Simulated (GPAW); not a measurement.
# HfS2 (P-3m1) in GPAW: settings compared

The runs below take HfS2 through band structure, with PBE, revPBE.

All numbers are computed with GPAW 26.7.0; they aren't measurements. Logs are shortened: lines on timing, memory, paths and dates and some standing lists are left out, and cuts for length are marked. The log counts tension as positive stress, the text compression.

**What was measured.**

From “Stress-Tuned Optical Transitions in Layered 1T-MX2 (M= Hf, Zr, Sn; X= S, Se) Crystals”, 2022, arxiv:2210.12074, for a bulk crystal of HfS2: band gap 1.96 eV (indirect).

“Stress-Tuned Optical Transitions in Layered 1T-MX2 (M=Hf, Zr, Sn; X=S, Se) Crystals”, 2022, pmc:9565717 quotes, for a bulk crystal of HfS2: band gap 1.96 eV (indirect).

The results are compared with them further down.

## (1) The crystal as given

The structure is trigonal, space group P-3m1 (No. 164). The conventional cell has a = 3.640 Å, b = 3.640 Å, c = 6.056 Å, α = 90.00°, β = 90.00°, γ = 120.00°. Hf (site symmetry -3m) has 6 S at 2.54 Å as nearest neighbours. Around S (site symmetry 3m) lie 3 Hf at 2.54 Å.

The cell is a database's computed one.

## (2) Band structure, PBE

run.py reads:

```python
from ase.dft.bandgap import bandgap
from ase.io import read, write
from ase.units import GPa
from gpaw import GPAW, PW, setup_paths

setup_paths.insert(0, '.')

atoms = read('HfS2.cif')

calc = GPAW(mode=PW(600),
            xc='PBE',
            kpts={'size': (6, 6, 3), 'gamma': True},
            occupations={'name': 'fermi-dirac', 'width': 0.05},
            setups={'Hf': 'jth', 'S': 'jth'},
            nbands=-12,
            convergence={'density': 1e-05, 'energy': 1e-05},
            maxiter=150,
            txt='gpaw.txt')
atoms.calc = calc
energy = atoms.get_potential_energy()
forces = atoms.get_forces()
stress = atoms.get_stress()
calc.write('gs.gpw')
write('result.traj', atoms)
print(f'Energy: {energy:.6f} eV')
print('Forces (eV/A):')
print(forces.round(4))
print('Stress (GPa):', (stress / GPa).round(3))
print('Fermi level:', round(calc.get_fermi_level(), 4), 'eV')
print(f'Gap: {bandgap(calc)[0]:.4f} eV, direct: {bandgap(calc, direct=True)[0]:.4f} eV')

path = atoms.cell.bandpath('GMKGALHA,LM,KH', npoints=100, eps=1e-4)
bs_calc = calc.fixed_density(kpts=path, symmetry='off', nbands=-24,
                             convergence={'bands': 'CBM+6.0', 'eigenstates': 1e-6}, txt='bands.txt')
bs = bs_calc.band_structure()
bs.write('bs.json')
print(f'Gap on the path: {bandgap(bs_calc)[0]:.4f} eV')
```

HfS2.cif reads:

```cif
data_HfS2
_cell_length_a 3.63966418
_cell_length_b 3.63966418
_cell_length_c 6.05556247
_cell_angle_alpha 90.00000000
_cell_angle_beta 90.00000000
_cell_angle_gamma 120.00000000
_space_group_name_H-M_alt 'P1'
_space_group_name_Hall 'P 1'
_space_group_IT_number 1
loop_
_space_group_symop_operation_xyz
'x,y,z'
loop_
_atom_site_label
_atom_site_type_symbol
_atom_site_symmetry_multiplicity
_atom_site_Wyckoff_symbol
_atom_site_fract_x
_atom_site_fract_y
_atom_site_fract_z
_atom_site_occupancy
Hf1 Hf 1 a 0.0000000000 0.0000000000 0.0000000000 1
S1 S 1 a 0.3333333333 0.6666666667 0.2360479500 1
S2 S 1 a 0.6666666667 0.3333333333 0.7639520500 1
```

Potentials or basis: JTH PAW 2.0, PBE, pw.

On the command line:

```bash
> OMP_NUM_THREADS=1 python run.py
```

gpaw.txt:

```text
__  _  _
 | _ |_)|_||  |
 |__||  | ||/\| - 26.7.0

Input parameters:
  mode=PW(ecut=600.0),
  convergence={'density': 1e-05, 'energy': 1e-05},
  kpts=MonkhorstPack(size=(6, 6, 3), gamma=True),
  maxiter=150,
  nbands=-12,
  occupations=Occupations(name='fermi-dirac', width=0.05),
  setups={'Hf': 'jth', 'S': 'jth'},
  xc=XC(name='PBE')

Diagonalizing LCAO Hamiltonian
Converting LCAO to pw mode

            S

        S

       Hf

Atoms  # Å, Bohr magnetons
|   | symbol |         x |        y |        z |    initial magnetic moments |
|---|--------|-----------|----------|----------|-----------------------------|
| 0 |     Hf |  0.000000 | 0.000000 | 0.000000 | ( 0.0000,  0.0000,  0.0000) |
| 1 |      S | -0.000000 | 2.101361 | 1.429403 | ( 0.0000,  0.0000,  0.0000) |
| 2 |      S |  1.819832 | 1.050681 | 4.626159 | ( 0.0000,  0.0000,  0.0000) |

Unit cell  # Å
| periodic |         x |        y |        z |  lengths |     angles |
|----------|-----------|----------|----------|----------|------------|
|      yes |  3.639664 | 0.000000 | 0.000000 | 3.639664 |  90.000000 |
|      yes | -1.819832 | 3.152042 | 0.000000 | 3.639664 |  90.000000 |
|      yes |  0.000000 | 0.000000 | 6.055562 | 6.055562 | 120.000000 |

Number of symmetries: 12
Symmetry operations  # r_c * U_cc + t_c -> r_c
|    | kind |            matrix            |
|----|------|------------------------------|
|  0 |  σ   |  1, 1, 0,  0,-1, 0,  0, 0, 1 |
|  1 |  S6  |  1, 1, 0, -1, 0, 0,  0, 0,-1 |
|  2 |  E   |  1, 0, 0,  0, 1, 0,  0, 0, 1 |
|  3 |  C2  |  1, 0, 0, -1,-1, 0,  0, 0,-1 |
|  4 |  C2  |  0, 1, 0,  1, 0, 0,  0, 0,-1 |
|  5 |  C3  |  0, 1, 0, -1,-1, 0,  0, 0, 1 |
|  6 |  S6  |  0,-1, 0,  1, 1, 0,  0, 0,-1 |
|  7 |  σ   |  0,-1, 0, -1, 0, 0,  0, 0, 1 |
|  8 |  σ   | -1, 0, 0,  1, 1, 0,  0, 0, 1 |
|  9 |  i   | -1, 0, 0,  0,-1, 0,  0, 0,-1 |
| 10 |  C3  | -1,-1, 0,  1, 0, 0,  0, 0, 1 |
| 11 |  C2  | -1,-1, 0,  0, 1, 0,  0, 0,-1 |

BZ-sampling:
  Number of BZ points: 108
  Number of IBZ points: 17

  Monkhorst-Pack size: [6, 6, 3]
  Monkhorst-Pack shift: [0.08333333333333333, 0.08333333333333333, 0.0]

K-points  # in reciprocal-cell coordinates
|     |                                coordinates |     weight |
|-----|--------------------------------------------|------------|
|   0 | (  0.00000000,   0.00000000,   0.00000000) | 0.00925926 |
|   1 | (  0.00000000,   0.00000000,   0.33333333) | 0.01851852 |
|   2 | (  0.16666667,   0.00000000,  -0.33333333) | 0.05555556 |
|   3 | (  0.16666667,   0.00000000,   0.00000000) | 0.05555556 |
|   4 | (  0.16666667,   0.00000000,   0.33333333) | 0.05555556 |
|   5 | (  0.33333333,  -0.16666667,   0.00000000) | 0.05555556 |
|   6 | (  0.33333333,  -0.16666667,   0.33333333) | 0.11111111 |
|   7 | (  0.33333333,   0.00000000,  -0.33333333) | 0.05555556 |
|   8 | (  0.33333333,   0.00000000,   0.00000000) | 0.05555556 |
|   9 | (  0.33333333,   0.00000000,   0.33333333) | 0.05555556 |
| ... |                                            |            |
|  16 | (  0.50000000,   0.50000000,   0.33333333) | 0.05555556 |

Plane wave coefficients: 2331
Cutoff: 600.0 eV

Spin-components: 1 (collinear spins)
Bands:           24
Projectors:      14
Spin-degeneracy: 2
Datatype:        complex128

Parallelization:
  kpt:    1
  domain: 1
  band:   1

Density:
  Valence electrons: 24.0
  Components: 1
  Grid points: [21 21 35]
  Charge: 0.0  # |e|

Potential:
  Grid points: [21 21 35]

species:
  Hf:
    name:    Hafnium
    Z:       72.0
    valence: 12
    core:    60
    charge:  0.0  # [|e|]
    compensation charges:
      type: sinc
      rc: 1.28  # [Å]
      lmax: 2
    cutoffs:
      filter: 1.28  # [Å]
      core: 4.10  # [Å]
    projectors
    | kind |    occ | energy [eV] | rcut [Å] |
    |------|--------|-------------|----------|
    |   5s |  2.000 |     -67.016 |    1.168 |
    |   6s |  2.000 |      -5.108 |    1.168 |
    |   5p |  6.000 |     -35.574 |    1.276 |
    |   6p |  0.000 |      -1.396 |    1.276 |
    |   5d |  2.000 |      -2.689 |    1.168 |
    |    d |        |       4.082 |    1.168 |

    Using partial waves for Hf as LCAO basis

  S:
    name:    Sulfur
    Z:       16.0
    valence: 6
    core:    10
    charge:  0.0  # [|e|]
    compensation charges:
      type: sinc
      rc: 0.74  # [Å]
      lmax: 2
    cutoffs:
      filter: 1.01  # [Å]
      core: 1.67  # [Å]
    projectors
    | kind |    occ | energy [eV] | rcut [Å] |
    |------|--------|-------------|----------|
    |   3s |  2.000 |     -17.256 |    1.007 |
    |    s |        |      54.423 |    1.007 |
    |   3p |  4.000 |      -7.009 |    1.007 |
    |    p |        |       6.803 |    1.007 |

    Using partial waves for S as LCAO basis

Reference energy: -432016.370810  # eV

eigensolver:
  PPCG
  Converge bands: occupied
  niter=2

density mixing:
  MSR1-Mixer
  Pratt-step length: 0.05
  Maximum mixing coefficient: 0.75
  Old densities: 10
  SVD Regularization: 0.005
  Good broyden scale: 1.0
  Trust region scale: 1.0
  Backstep threshold: 4.0
  History deletion threshold: 6.0
  Fourier metric: weight=20.0, sigma=0.015

occupation numbers:
  Fermi-Dirac:
    width: 0.0500  # eV

poisson solver:
  ecut: 4800.0  # eV

xc functional:
  name: PBE with 2 nearest neighbor stencil

convergence criteria:
- Maximum integral of absolute [dens]ity change: 1e-05 electrons / valence electron
- Maximum [total energy] change in last 3 cyles: 1e-05 eV / valence electron
- Maximum integral of absolute [eigenst]ate change: 4e-08 eV^2 / valence electron
maximum number of iterations: 150

SCF iterations
|iter     | |      energy | eigst |  dens |
|---------|-|-------------|-------|-------|
|iter:   1| |  -20.666755 | -0.09 |       |
|iter:   2| |  -20.487932 | -1.23 | -1.00 |
|iter:   3| |  -19.814633 | -1.10 | -1.04 |
|iter:   4| |  -19.752292 | -2.12 | -1.49 |
|iter:   5| |  -19.746567 | -3.16 | -1.82 |
|iter:   6| |  -19.745387 | -3.46 | -2.07 |
|iter:   7| |  -19.745386 | -4.93 | -3.17 |
|iter:   8| |  -19.745387c| -6.41 | -3.63 |
|iter:   9| |  -19.745387c| -7.56c| -4.43 |
|iter:  10| |  -19.745387c| -8.28c| -5.16c|

Converged in 10 steps
Energy contributions relative to reference atoms: (reference = -432016.370810)

Energy contributions:
  Kinetic:          28.058428
  Coulomb:         -29.977624
  Zero:              0.151009
  External:          0.000000
  Xc:              -17.977200
  Entropy:          -0.000001
  Spinorbit:         0.000000
  ----------------------------
  Free energy:     -19.745388
  Extrapolated:    -19.745387

dipole moment: (-13.220196, -22.898052, -43.990720)  # |e|*Ang

Fermi level: 3.713
Eigenvalues  # (at kpt = [0.000, 0.000, 0.000])
| band index |      eig [eV] | occ [0-2] |
|------------|---------------|-----------|
|          0 |       -58.925 |     2.000 |
|        ... |               |           |
|          4 |        -9.878 |     2.000 |
|          5 |        -8.228 |     2.000 |
|          6 |        -1.420 |     2.000 |
|          7 |         0.363 |     2.000 |
|          8 |         0.363 |     2.000 |
|          9 |         3.043 |     2.000 |
|         10 |         3.064 |     2.000 |
|         11 |         3.064 |     2.000 |
|         12 |         5.132 |     0.000 |
|         13 |         5.132 |     0.000 |
|         14 |         5.813 |     0.000 |
|         15 |         8.645 |     0.000 |
|         16 |         8.690 |     0.000 |
|         17 |         8.690 |     0.000 |
|         18 |         9.021 |     0.000 |
|         19 |        12.714 |     0.000 |
|        ... |               |           |
|         23 |        17.315 |     0.000 |

Gap: 1.283 eV
Transition (v -> c):
  (s=0, k=0, n=11, [0.00, 0.00, 0.00]) -> (s=0, k=16, n=12, [0.50, 0.50, 0.33])
Direct/indirect transitions are different
Direct gap: 1.977 eV
Transition at: (s=0, k=7, n=11, [0.33, 0.00, -0.33])

Forces  # eV/Ang
|       x |        y |        z |
|---------|----------|----------|
| 0.00000 |  0.00000 |  0.00000 |  # Hf   0
| 0.00000 | -0.00000 |  0.13129 |  # S    1
| 0.00000 |  0.00000 | -0.13129 |  # S    2

Stress tensor  # eV/Ang^3
|         x |         y |         z |
|-----------|-----------|-----------|
| -0.011318 |  0.000000 |  0.000000 |
|  0.000000 | -0.011318 |  0.000000 |
|  0.000000 |  0.000000 | -0.017992 |

# Writing to gs.gpw (mode='')
```

It took 61 s on 1 thread of AMD EPYC 9R14 (Zen 4), shared host; peak memory 0.38 GiB.

Results:

```yaml
Free_energy: -19.7454 eV
Pressure: 2.2 GPa
Largest_force: 0.131 eV/Å
Band_gap_on_the_k_mesh: 1.28 eV, indirect (least direct gap 1.98 eV)
Band_gap_along_the_path: 1.19 eV, indirect (least direct gap 1.98 eV)
```

Forces on the atoms (eV/Å):
```
Hf   0.000  0.000  0.000
S    0.000  0.000  0.131
S    0.000  0.000 -0.131
```

Stress tensor (GPa, compression positive):
```
1.81 0.00 0.00
0.00 1.81 0.00
0.00 0.00 2.88
```

Levels at the corners of the path, in eV from the valence-band top:
```
point  band 10  band 11  band 12  band 13  band 14  band 15
    Γ    -0.06    -0.04    -0.04     2.03     2.03     2.71
    M    -2.37    -1.74    -1.23     1.33     4.07     4.07
    K    -2.02    -2.02    -1.61     2.63     3.75     3.75
    Γ    -0.06    -0.04    -0.04     2.03     2.03     2.71
    A    -1.59    -0.13    -0.13     2.00     2.00     2.96
    L    -2.26    -1.06    -0.90     1.19     4.05     4.11
    H    -2.01    -1.75    -1.75     2.79     3.46     3.46
    A    -1.59    -0.13    -0.13     2.00     2.00     2.96
    L    -2.26    -1.06    -0.90     1.19     4.05     4.11
    M    -2.37    -1.74    -1.23     1.33     4.07     4.07
    K    -2.02    -2.02    -1.61     2.63     3.75     3.75
    H    -2.01    -1.75    -1.75     2.79     3.46     3.46
```

Caveat: the program truncates these outside data sets; spin-orbit coupling is left out, which moves the levels of the heavy elements; the mesh misses the band edges, which the band path finds closer together; this functional lacks dispersion, which binds the layers, so the pressure and a relaxed spacing across them are unreliable.

## (3) Band structure, revPBE, spin-orbit coupling, no magnetisation

run.py reads:

```python
import numpy as np
from ase.dft.bandgap import bandgap
from ase.io import read, write
from ase.units import GPa
from gpaw import GPAW, PW
from gpaw.spinorbit import soc_eigenstates

atoms = read('HfS2.cif')

calc = GPAW(mode=PW(600),
            xc='revPBE',
            kpts={'size': (6, 6, 3), 'gamma': True},
            occupations={'name': 'fermi-dirac', 'width': 0.05},
            nbands=24,
            convergence={'density': 1e-05, 'energy': 1e-05},
            maxiter=150,
            txt='gpaw.txt')
atoms.calc = calc
energy = atoms.get_potential_energy()
forces = atoms.get_forces()
stress = atoms.get_stress()
calc.write('gs.gpw')
write('result.traj', atoms)
print(f'Energy: {energy:.6f} eV')
print('Forces (eV/A):')
print(forces.round(4))
print('Stress (GPa):', (stress / GPa).round(3))
print('Fermi level:', round(calc.get_fermi_level(), 4), 'eV')
print(f'Gap: {bandgap(calc)[0]:.4f} eV, direct: {bandgap(calc, direct=True)[0]:.4f} eV')

path = atoms.cell.bandpath('GMKGALHA,LM,KH', npoints=60, eps=1e-4)
bs_calc = calc.fixed_density(kpts=path, symmetry='off', nbands=38,
                             convergence={'bands': 'CBM+6.0', 'eigenstates': 1e-6}, txt='bands.txt')
bs = bs_calc.band_structure()
bs.write('bs.json')
print(f'Gap on the path: {bandgap(bs_calc)[0]:.4f} eV')

soc = soc_eigenstates(bs_calc, theta=90, phi=0)
np.savetxt('soc_bands.dat', soc.eigenvalues(), fmt='%.4f')
mesh = soc_eigenstates('gs.gpw', theta=90, phi=0)
np.savetxt('soc_mesh.dat', mesh.eigenvalues(), fmt='%.4f')
print('Fermi level with spin-orbit coupling:', round(mesh.fermi_level, 4), 'eV')
```

HfS2.cif reads:

```cif
data_HfS2
_cell_length_a 3.63966418
_cell_length_b 3.63966418
_cell_length_c 6.05556247
_cell_angle_alpha 90.00000000
_cell_angle_beta 90.00000000
_cell_angle_gamma 120.00000000
_space_group_name_H-M_alt 'P-3m1'
_space_group_name_Hall '-P 3 2"'
_space_group_IT_number 164
loop_
_space_group_symop_operation_xyz
'x,y,z'
'-x,-y,-z'
'-y,x-y,z'
'y,-x+y,-z'
'-x+y,-x,z'
'x-y,x,-z'
'y,x,-z'
'-y,-x,z'
'x-y,-y,-z'
'-x+y,y,z'
'-x,-x+y,-z'
'x,x-y,z'
loop_
_atom_site_label
_atom_site_type_symbol
_atom_site_symmetry_multiplicity
_atom_site_Wyckoff_symbol
_atom_site_fract_x
_atom_site_fract_y
_atom_site_fract_z
_atom_site_occupancy
Hf1 Hf 1 a 0.0000000000 0.0000000000 0.0000000000 1
S1 S 2 d 0.3333333333 0.6666666667 0.2360479500 1
```

Potentials or basis: the program's PAW data sets (release 1.2.1) made for this functional, pw.

On the command line:

```bash
> OMP_NUM_THREADS=1 python run.py
```

Wall time 42 s (1 thread of AMD EPYC 9R14 (Zen 4), shared host); peak memory 0.34 GiB.

It converged, with:

```
Free energy             : -19.5126 eV
Pressure                : 3.9 GPa
Largest force           : 0.325 eV/Å
Band gap on the k mesh  : 1.23 eV, indirect (least direct gap 1.96 eV)
Band gap along the path : 1.18 eV, indirect (least direct gap 1.96 eV)
```

Forces on the atoms (eV/Å):
```
Hf   0.000  0.000  0.000
S    0.000  0.000  0.325
S    0.000  0.000 -0.325
```

Stress tensor (GPa, compression positive):
```
3.68 0.00 0.00
0.00 3.68 0.00
0.00 0.00 4.30
```

Levels at the corners of the path, in eV from the valence-band top:
```csv
point,band 22,band 23,band 24,band 25,band 26,band 27
Γ,-0.05,0.00,0.00,1.96,1.96,2.01
M,-1.77,-1.22,-1.22,1.32,1.32,3.89
K,-2.03,-1.60,-1.60,2.60,2.60,3.59
Γ,-0.05,0.00,0.00,1.96,1.96,2.01
A,-0.25,-0.09,-0.09,1.95,1.95,1.98
L,-1.16,-0.85,-0.85,1.18,1.18,3.90
H,-1.80,-1.79,-1.79,2.75,2.75,3.33
A,-0.25,-0.09,-0.09,1.95,1.95,1.98
L,-1.16,-0.85,-0.85,1.18,1.18,3.90
M,-1.77,-1.22,-1.22,1.32,1.32,3.89
K,-2.03,-1.60,-1.60,2.60,2.60,3.59
H,-1.80,-1.79,-1.79,2.75,2.75,3.33
```

Caveat: spin-orbit coupling was added after a scalar SCF, so levels and gaps hold it while energy, forces, pressure and moments don't; this program's spin-orbit splittings come out too wide for heavy elements; this functional lacks dispersion, which binds the layers, so the pressure and a relaxed spacing across them are unreliable.

## (4) Against experiment

Step 2. A measured gap of HfS2 is 1.96 eV (indirect; quoted in “Stress-Tuned Optical Transitions in Layered 1T-MX2 (M= Hf, Zr, Sn; X= S, Se) Crystals”, 2022, arxiv:2210.12074); the calculated 1.19 eV misses it by -0.77 eV. Spin-orbit coupling on Hf is left out. The value is that of PBE, without temperature or zero-point motion. Semilocal functionals fall short of measured gaps as a rule. The cell is a database's relaxed one, not the measured one, which moves gaps too.

Step 3. A measured gap of HfS2 is 1.96 eV (indirect; quoted in “Stress-Tuned Optical Transitions in Layered 1T-MX2 (M=Hf, Zr, Sn; X=S, Se) Crystals”, 2022, pmc:9565717); the calculated 1.18 eV misses it by -0.78 eV. The value is that of revPBE, without temperature or zero-point motion. Semilocal functionals fall short of measured gaps as a rule. The cell is a database's relaxed one, not the measured one, which moves gaps too.
